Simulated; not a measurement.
# TlBr (Pm-3m) in the unnamed code: notebook

The runs below take TlBr through band structure, with HSE06, PBEsol0, HSE03.

Program: the unnamed code. These are calculated values, not measurements. Logs are shortened: lines on timing, memory, paths and dates and some standing lists are left out, and cuts for length are marked.

## (1) The crystal as given

The structure is cubic, space group Pm-3m (No. 221). The conventional cell has a = 3.980 Å, b = 3.980 Å, c = 3.980 Å, α = 90.00°, β = 90.00°, γ = 90.00°. Tl (site symmetry m-3m) is surrounded by 8 Br at 3.45 Å. Br (site symmetry m-3m) has 8 Tl at 3.45 Å as nearest neighbours.

## (2) Band structure, HSE06

Contents of input.yaml:

```yaml
crystal:
  lattice:
    - [3.98, 0.0, 0.0]
    - [0.0, 3.98, 0.0]
    - [0.0, 0.0, 3.98]
  atoms:
    - { symbol: Tl, position: [0.0, 0.0, 0.0] }
    - { symbol: Br, position: [0.5, 0.5, 0.5] }
hamiltonian:
  xc: hse06
  pseudopotentials: { kind: paw }
kpoints:
  mp_grid: { grid: [4, 4, 4] }
  band_path:
    path:
      - [[0.0, 0.0, 0.0], [0.0, 0.5, 0.0], [0.5, 0.5, 0.0], [0.0, 0.0, 0.0], [0.5, 0.5, 0.5], [0.0, 0.5, 0.0]]
      - [[0.5, 0.5, 0.0], [0.5, 0.5, 0.5]]
    npoints: 4
scf:
  occupations: { method: fermi_dirac, width: 0.05 }
  n_extra_bands: 6
output:
  forces: true
  stress: true
  eigenvalues: true
  fatbands: false
```

Potentials or basis: unnamed-code PAW.

Command:

```bash
$ dft run input.yaml --threads 2 --pin off --max-ram 5632MiB --backend cpu --events-out ev --progress --plain --runs-dir out
```

Standard output:

```text
Warning: output.stress: scf.convergence.dr2_threshold = 1e-7 eV (the SCF's general default) is looser than the 2e-10 eV advised for a printed stress (1e-10 eV for each atom of the cell: 2). What an SCF threshold leaves in a stress goes as its square root, and in the free energy as the threshold itself, and one threshold admits the most on a small cell: of the crystals measured, under no hybrid functional and no lock of the moments, on runs that ended without the residual-converged pass, on stresses that held no estimate of that error, the worst erred by over 100 MPa in a component at 1e-7 eV an atom and by under 5 at 1e-10. Set scf.convergence.dr2_threshold to 2e-10 eV or tighter. The threshold is an SCF's pass mark: one that does not reach it within its budget of iterations ends unconverged, or closes short of it on a stop that the run arms, and scf.convergence.dr2_threshold's page says what that costs each kind of run
Warning: output.stress: scf.exx.energy_threshold = 1e-6 eV is looser than the 2e-8 eV advised for a stress under a hybrid functional (1e-8 eV for each atom of the cell: 2). Every SCF of the exchange loop can meet its threshold on dr2 while the loop round them stops early: no threshold on dr2 bounds what that leaves in the stress. Set scf.exx.energy_threshold to 2e-8 eV or tighter. The threshold is the loop's pass mark: a loop that does not reach it within its budget of cycles ends unconverged, and scf.exx.energy_threshold's page has the law
Warning: RAYON_NUM_THREADS=2 ignored (pool sized by the plan → 2); use --threads N
scf.n_extra_bands = 6 over 10 filled bands (N_el = 20.0): the run solves 16 bands
Engine: dft, x86_64-unknown-linux-gnu
Pseudopotentials: kind: paw
Pseudopotential: Tl, paw, valence charge 13, recommended cutoff 420 eV (normal), Tl.paw
Pseudopotential: Br, paw, valence charge 7, recommended cutoff 420 eV (normal), Br.paw
Functional definition: HSE06
  parameter a = 0.25
  parameter omega = 0.11/bohr
  exchange = pbe_x - a*pbe_x_sr(omega) + a*exact_x_sr(omega)
  correlation = pbe_c
Crystal: 2 atoms, lattice volume = 63.045 Å³
Basis set: ecut = 420 eV, 1237 PW (Γ), exchange–correlation on 54×54×54 points (8 copies of the dense FFT grid, shifted against one another)
Bands: 16, of which v1, the nominal top of the filled ones, is band 10 counted from 1 (9 counted from 0)
Symmetry: 48 space group operations
Space group: Pm-3m (ITA 221), of the structure as read, at distance tolerance 4.0e-5 Å
k-points: 10 of 64
Non-local potential: Tl, projectors of the file, l = 0: 2, l = 1: 2, l = 2: 2, l = 3: 1
Non-local potential: Br, projectors of the file, l = 0: 2, l = 1: 2, l = 2: 2
PAW form: soft (Blöchl's): semilocal exchange-correlation on the pseudo side does not see the compensation charge
PAW frozen core: Tl, regenerated for the run's functional, and the local potential with it (the file was generated under x = pbe(κ = 0.804, μ = 0.2195149727645171), c = pbe(β = 0.06672455060314922))
PAW frozen core: Br, regenerated for the run's functional, and the local potential with it (the file was generated under x = pbe(κ = 0.804, μ = 0.2195149727645171), c = pbe(β = 0.06672455060314922))
PAW one-centre angular grid: Tl, 590 points (default); XC on 64 Gauss nodes
PAW one-centre angular grid: Br, 110 points (default); XC on 64 Gauss nodes
Initial density: superposition of atomic densities (neutral atoms: chi_scale 0, normalization atom), corrected by the library's trained network
Initial wavefunctions: pseudopotential atomic-orbital guess
Functional: x = pbe(κ = 0.804, μ = 0.2195149727645171), c = pbe(β = 0.06672455060314922), warm-up for x = pbe(κ = 0.804, μ = 0.2195149727645171) + 0.25 (exact − pbe) at short range (hse, ω = 0.20786987370883472 Å⁻¹), c = pbe(β = 0.06672455060314922); HSE06 as pw.x's `hse` composes it (authors' and Libxc's form: `xc: wpbeh`)
SCF iter   1: F=—  HF=-14228.979602 eV  |F-HF|=—  |Δ(HF+E_count)|=         —  Δρ=1.27e-3  dr2=1.62e-3  ethr=1.77e-3  ⟨swp⟩=10.4  Hψ=748  notcnv=0
preconditioner: auto → none  [insulator: Δε(μ)=1.827 eV  Ē_g=14.787 eV  σ=0.050 eV  W_gap=1.00  n_scr=18 (ndim 8)  ℏωp=20.9 eV  f_vac=0.000  D(μ)=0.00/eV (n_scr^D=0)]
iter 2 solved again at ethr=5.29e-7 eV; its pass at ethr=8.09e-6 eV (dr2=1.06e-4 eV) is discarded
SCF iter   2: F=-14228.979325 eV  HF=-14228.979383 eV  |F-HF|=5.82e-5  |Δ(HF+E_count)|=   2.19e-4  Δρ=3.02e-4  dr2=1.05e-4  ethr=5.29e-7  ⟨swp⟩=2.2  Hψ=706  notcnv=0
SCF 1 stopped early in 2 iterations: F = -14228.979325 eV  dr2 = 1.05e-4
Initial density: handed on by an earlier stage of this run
Initial wavefunctions: those handed on with the density
Functional: x = pbe(κ = 0.804, μ = 0.2195149727645171) + 0.25 (exact − pbe) at short range (hse, ω = 0.20786987370883472 Å⁻¹), c = pbe(β = 0.06672455060314922); HSE06 as pw.x's `hse` composes it (authors' and Libxc's form: `xc: wpbeh`)
Exchange kernel: α = 0.2500, screened, ω = 0.2079 Å⁻¹, Wigner–Seitz truncation, v(0) = 1034.3514 eV·Å³, q-mesh 4×4×4, nearest image of the exchange supercell L = 15.92 Å, pair-density grid 20×20×20, without the augmentation charges, whose exchange is taken in its separable form by FFT convolution over the k-point mesh (sized by the pseudopotential files, 27×27×27 at the most), smooth part of the exact exchange by density-matrix convolution
Frozen-core exchange: fock
SCF iter   1: F=—  HF=-14234.382463 eV  |F-HF|=—  |Δ(HF+E_count)|=         —  Δρ=5.13e-3  dr2=1.96e-2  ethr=5.27e-6  ⟨swp⟩=5.7  Hψ=745  notcnv=0
preconditioner: auto → none  [insulator: Δε(μ)=2.585 eV  Ē_g=16.679 eV  σ=0.050 eV  W_gap=1.00  n_scr=18 (ndim 8)  ℏωp=20.9 eV  f_vac=0.000  D(μ)=0.00/eV (n_scr^D=0)]
SCF iter   2: F=—  HF=-14234.375488 eV  |F-HF|=—  |Δ(HF+E_count)|=   6.98e-3  Δρ=1.66e-3  dr2=1.68e-3  ethr=5.27e-6  ⟨swp⟩=3.6  Hψ=375  notcnv=0
SCF iter   3: F=—  HF=-14234.379368 eV  |F-HF|=—  |Δ(HF+E_count)|=   3.88e-3  Δρ=8.51e-4  dr2=5.11e-4  ethr=5.27e-6  ⟨swp⟩=3.0  Hψ=304  notcnv=0
SCF iter   4: F=—  HF=-14234.379183 eV  |F-HF|=—  |Δ(HF+E_count)|=   1.85e-4  Δρ=1.44e-4  dr2=1.44e-5  ethr=2.43e-6  ⟨swp⟩=2.0  Hψ=280  notcnv=0
SCF iter   5: F=-14234.379201 eV  HF=-14234.379202 eV  |F-HF|=5.02e-7  |Δ(HF+E_count)|=   1.87e-5  Δρ=3.30e-5  dr2=1.36e-6  ethr=5.58e-8  ⟨swp⟩=3.7  Hψ=400  notcnv=0
SCF 2 stopped early in 5 iterations: F = -14234.379201 eV  dr2 = 1.36e-6
hybrid outer 1: dexx = +4.659e-3 eV, tail = 1.25e-5 eV
Exchange kernel: α = 0.2500, screened, ω = 0.2079 Å⁻¹, Wigner–Seitz truncation, v(0) = 1034.3514 eV·Å³, q-mesh 4×4×4, nearest image of the exchange supercell L = 15.92 Å, pair-density grid 20×20×20, without the augmentation charges, whose exchange is taken in its separable form by FFT convolution over the k-point mesh (sized by the pseudopotential files, 27×27×27 at the most), smooth part of the exact exchange by density-matrix convolution
Frozen-core exchange: fock
SCF iter   1: F=—  HF=-14234.379284 eV  |F-HF|=—  |Δ(HF+E_count)|=         —  Δρ=5.04e-5  dr2=1.06e-6  ethr=3.12e-7  ⟨swp⟩=5.3  Hψ=478  notcnv=0
preconditioner: auto → none  [insulator: Δε(μ)=2.545 eV  Ē_g=16.634 eV  σ=0.050 eV  W_gap=1.00  n_scr=18 (ndim 8)  ℏωp=20.9 eV  f_vac=0.000  D(μ)=0.00/eV (n_scr^D=0)]
SCF iter   2: F=—  HF=-14234.379283 eV  |F-HF|=—  |Δ(HF+E_count)|=   4.59e-7  Δρ=1.69e-5  dr2=9.42e-8  ethr=4.90e-9  ⟨swp⟩=3.1  Hψ=327  notcnv=0
SCF iter   3: F=—  HF=-14234.379284 eV  |F-HF|=—  |Δ(HF+E_count)|=   1.87e-7  Δρ=7.70e-6  dr2=2.02e-8  ethr=3.55e-10  ⟨swp⟩=3.5  Hψ=331  notcnv=0  defer=2
SCF iter   4: F=-14234.379284 eV  HF=-14234.379284 eV  |F-HF|=3.37e-10  |Δ(HF+E_count)|=   6.98e-9  Δρ=1.62e-6  dr2=1.11e-9  ethr=9.45e-11  ⟨swp⟩=3.3  Hψ=373  notcnv=0
SCF 3 converged in 4 iterations: F = -14234.379284 eV  dr2 = 1.11e-9
  Residual-converged pass: ⟨swp⟩=3.4  Hψ=308  notcnv=0  max |occ|·‖R‖ = 2.1e-6 eV (tolerance 2.4e-6 eV)  dr2=1.13e-9  dr2_onsite=7.60e-11  max |Δocc| = 2.5e-19
hybrid outer 2: dexx = +2.570e-7 eV, tail = 5.78e-9 eV, Δε = 3.23e-3 eV (about 6.74e-5 eV left of the loop's levels)
NSCF: frozen V_eff on 26 k-points
hybrid SCF converged: 2 outer / 9 inner (+2 warm-up), last move |dexx| = 2.57e-7 eV, tail = 5.78e-9 eV
Stability not checked: this state was not tested for a lower state beside it, because the functional holds exact exchange (a hybrid, or Hartree-Fock), whose exchange loop this test does not read (fock_operator; see scf.lower_state_search)
Free energy (F): -14234.379284 eV
Frozen-core exchange: fock
Harris-Foulkes:  -14234.379284 eV  (|F-HF|=3.37e-10)
Internal energy: -14234.379284 eV  (E = F + TS)
E sigma→0 (E₀):  -14234.379284 eV
Fermi energy:    5.940879 eV
--- Per-component energies (eV) ---
  E_band       = -70.036931
  E_kinetic    = 465.920631
  E_local      = -1222.871312  (includes V_loc(G=0)·N_el)
  E_nonlocal   = 387.009684
  E_hartree    = 428.849583
  E_xc         = -392.292753
  E_vxc        = -196.702104  (∫ρ·V_xc dr)
  E_exx        = -41.046566  (= α·E_x^exact, valence–valence)
  E_paw        = -12477.138666  (= ΣΔE_a)
  E_vpaw       = -278.999529  (= ΣTr[D̂ρ^β])
  E_aug_tail   = 0.000033  (compensation charges beyond the density's cutoff)
  E_ewald      = -1382.950630
  E_core_change = 0.140711  (= ΣΔE_core)
  E_smearing   = -0.000000  (= −TS)
  E_closure    = 0.000000  (closes the sum)
  Σ components = -14234.379284   (vs F -14234.379284, Δ=0.00e0)
--- Forces (eV/Å), atoms counted from 1 ---
  atom   1  Tl    -0.00000000     0.00000000     0.00000000
  atom   2  Br     0.00000000    -0.00000000     0.00000000
  max |Σ_I F_I| component: 6.28e-30 eV/Å
--- Stress (GPa, compression-positive) ---
        1.027466       0.000000       0.000000
        0.000000       1.027466       0.000000
        0.000000       0.000000       1.027466
  P = ⅓ Tr σ = 1.0275 GPa (10.275 kbar)
--- Band table (eV; the first three rows and the last of 10) ---
  k-point 0: bands = ["-10.4309", "-6.8317", "-6.8317", "-6.6639", "-6.6639", "-6.6639", "-0.1578", "3.0572", "3.0572", "3.0572", "12.4858", "12.4858", "12.9509", "12.9509", "12.9509", "16.9961"]
  k-point 1: bands = ["-10.3017", "-6.8268", "-6.7665", "-6.6945", "-6.6945", "-6.6613", "-0.7835", "3.3060", "3.3060", "3.6218", "9.5472", "12.1278", "12.1278", "12.8844", "15.2044", "17.7185"]
  k-point 2: bands = ["-10.1632", "-6.8219", "-6.7246", "-6.7246", "-6.7041", "-6.6587", "-1.3454", "3.5820", "3.5820", "4.6683", "7.2137", "11.3417", "11.3417", "13.5464", "15.9916", "19.0253"]
  k-point 9: bands = ["-9.8200", "-6.7986", "-6.7986", "-6.7986", "-6.6023", "-6.6023", "1.9318", "2.3579", "2.3579", "2.3579", "7.4797", "7.4797", "7.4797", "18.6423", "18.6423", "18.6423"]
```

Run time: 4.3 min. Hardware: 2 threads of Intel Xeon at 2.50GHz (Skylake/Cascade Lake), shared host; peak memory 0.88 GiB.

What came out:

- Free energy: -14234.3793 eV
- Pressure: 1.0 GPa
- Band gap on the k mesh: 2.55 eV, direct
- Band gap along the path: 2.55 eV, direct

Levels at the corners of the path, in eV from the valence-band top:
```
point  band 8  band 9  band 10  band 11  band 12  band 13
    Γ   -1.61   -1.61    -1.61     7.82     7.82     8.28
    X   -1.09   -1.09     0.00     2.55     6.67     6.67
    M   -3.34   -3.34    -0.99     5.73     5.73     8.46
    Γ   -1.61   -1.61    -1.61     7.82     7.82     8.28
    R   -2.31   -2.31    -2.31     2.81     2.81     2.81
    X   -1.09   -1.09     0.00     2.55     6.67     6.67
    M   -3.34   -3.34    -0.99     5.73     5.73     8.46
    R   -2.31   -2.31    -2.31     2.81     2.81     2.81
```

Caveat: spin-orbit coupling is left out, which as a rule narrows the gap of such compounds by several tenths of an eV; the PAW data sets come from PBE, with cores solved anew for the run's functional, which leaves a small shift of forces and pressure; the thresholds are loose for stress.

## (3) Band structure, PBEsol0

input.yaml: that of step 2 with these lines changed.

```diff
@@ -9,3 +9,3 @@
 hamiltonian:
-  xc: hse06
+  xc: { exchange: pbesol, correlation: pbesol, exx: { coeff: 0.25 } }
   pseudopotentials: { kind: paw }
```

Potentials or basis: unnamed-code PAW.

Command:

```bash
$ dft run input.yaml --threads 2 --pin off --max-ram 5632MiB --backend cpu --events-out ev --progress --plain --runs-dir out
```

Wall time 4.3 min (2 threads of Intel Xeon at 2.50GHz (Skylake/Cascade Lake), shared host); peak memory 0.88 GiB.

Results (log left out):

* Free energy: -14090.5461 eV
* Pressure: -0.8 GPa
* Band gap on the k mesh: 3.07 eV, direct
* Band gap along the path: 3.07 eV, direct

Levels at the corners of the path, in eV from the valence-band top:
```csv
point,band 8,band 9,band 10,band 11,band 12,band 13
Γ,-1.66,-1.66,-1.66,8.39,8.39,8.94
X,-1.11,-1.11,0.00,3.07,7.30,7.30
M,-3.45,-3.45,-1.01,6.37,6.37,9.12
Γ,-1.66,-1.66,-1.66,8.39,8.39,8.94
R,-2.37,-2.37,-2.37,3.37,3.37,3.37
X,-1.11,-1.11,0.00,3.07,7.30,7.30
M,-3.45,-3.45,-1.01,6.37,6.37,9.12
R,-2.37,-2.37,-2.37,3.37,3.37,3.37
```

Caveat: spin-orbit coupling is left out, which as a rule narrows the gap of such compounds by several tenths of an eV; the PAW data sets come from PBE, with cores solved anew for the run's functional, which leaves a small shift of forces and pressure; the thresholds are loose for stress.

## (4) Band structure, HSE03

input.yaml: that of step 3 with these lines changed.

```diff
@@ -9,3 +9,3 @@
 hamiltonian:
-  xc: { exchange: pbesol, correlation: pbesol, exx: { coeff: 0.25 } }
+  xc: { exchange: pbe, correlation: pbe, exx: { coeff: 0.25, omega: 0.3 } }
   pseudopotentials: { kind: paw }
```

Command:

```bash
$ dft run input.yaml --threads 2 --pin off --max-ram 5632MiB --backend cpu --events-out ev --progress --plain --runs-dir out
```

Run time: 4.1 min. Hardware: 2 threads of Intel Xeon at 2.50GHz (Skylake/Cascade Lake), shared host; peak memory 0.88 GiB.

Results (log left out):

```
Free energy             : -14234.3293 eV
Pressure                : 1.0 GPa
Band gap on the k mesh  : 2.38 eV, direct
Band gap along the path : 2.38 eV, direct
```

Levels at the corners of the path, in eV from the valence-band top:
```tsv
point	band 8	band 9	band 10	band 11	band 12	band 13
Γ	-1.57	-1.57	-1.57	7.62	7.62	8.05
X	-1.06	-1.06	0.00	2.38	6.47	6.47
M	-3.28	-3.28	-0.96	5.52	5.52	8.23
Γ	-1.57	-1.57	-1.57	7.62	7.62	8.05
R	-2.26	-2.26	-2.26	2.64	2.64	2.64
X	-1.06	-1.06	0.00	2.38	6.47	6.47
M	-3.28	-3.28	-0.96	5.52	5.52	8.23
R	-2.26	-2.26	-2.26	2.64	2.64	2.64
```

Caveat: spin-orbit coupling is left out, which as a rule narrows the gap of such compounds by several tenths of an eV; the PAW data sets come from PBE, with cores solved anew for the run's functional, which leaves a small shift of forces and pressure; the thresholds are loose for stress.

## (5) The runs side by side

```tsv
level	gap on the mesh (eV)	pressure (GPa)
HSE06	2.55	1.0
PBEsol0	3.07	-0.8
HSE03	2.38	1.0
```

Alike in all rows: task band structure; potentials or basis unnamed-code PAW; no spin polarisation; cell as given; k mesh 4 × 4 × 4; cutoff (eV) 420; smearing fermi-dirac 0.05 eV.

On the cell as given the gap runs from 2.38 eV (HSE03) to 3.07 eV (PBEsol0). The pressure there spans -0.8 GPa (PBEsol0) to 1.0 GPa (HSE03); a positive pressure means that this level wants a larger cell, a negative one a smaller.

Caveats: spin-orbit coupling is left out, which as a rule narrows the gap of such compounds by several tenths of an eV; the PAW data sets come from PBE, with cores solved anew for the run's functional, which leaves a small shift of forces and pressure; the thresholds are loose for stress.

Total energies depend on the potentials used, so only differences within one code and one set of settings carry meaning.
